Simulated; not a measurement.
A plane-wave DFT run (scalar-relativistic PAW potentials unless the input names others): input and command.

```yaml
crystal:
  lattice:
    - [2.6082403982, 2.6082403982, 0.0]
    - [-2.6082403982, 2.6082403982, 0.0]
    - [0.0, 0.0, 5.2164807965]
  atoms:
    - { symbol: Si, position: [0.0, 0.5, 0.25] }
    - { symbol: Si, position: [0.0, 0.0, 0.5] }
    - { symbol: Si, position: [0.5, 0.0, 0.75] }
    - { symbol: Si, position: [0.5, 0.5, 0.0] }
basis:
  ecutwfc: 420
kpoints:
  mp_grid: { grid: [10, 10, 8] }
hamiltonian:
  xc: pbesol
scf:
  occupations: { method: gaussian, width: 0.02 }
  max_iter: 1
output:
  forces: true
  eigenvalues: true
  stress: true
```

```bash
dft run input.yaml --threads 1 --pin off --max-ram 2560MiB --backend cpu --events-out ev --progress --plain --runs-dir out
```

Abridged log:
```
Basis set: ecut = 420 eV, 1393 PW (Γ), exchange–correlation on 50×50×72 points (8 copies of the dense FFT grid, shifted against one another)
Bands: 12, of which v1, the nominal top of the filled ones, is band 8 counted from 1 (7 counted from 0)
Symmetry: 32 space group operations
k-points: 105 of 800
SCF iter   1: F=—  HF=-2485.585065 eV  |F-HF|=—  |Δ(HF+E_count)|=         —  Δρ=1.61e-3  dr2=1.01e-3  ethr=1.77e-3  ⟨swp⟩=4.1  Hψ=16857  notcnv=0
```

Q: What should be changed?

A: The fault is too few SCF iterations (scf.max_iter: not typed → 1, the first being the value of the sound run). Setting it back cures it. The log, from which this was withheld above, says: «Error: did not converge after 1 iterations: dr2 = 1.01e-3 (threshold 1.00e-7), under the density mixer `msr1`, which `scf.mixing.algorithm: auto` chose by the deck's other keys (type `scf.mixing.algorithm: msr1` to keep it); raise `scf.max_iter`, which need not help a stalled SCF, or adjust the mixing (`scf.mixing`) or, under a smearing, its width (`scf.occupations.width` …» The run stopped without converging. A reference run from the same start on usual settings converged with pressure 14.81 GPa, largest force 0.000 eV/Å, gap on the mesh 0.22 eV.

The run took 1.8 s on 1 thread of AMD EPYC 7B13 (Zen 3), on a shared host, peak memory 0.37 GiB.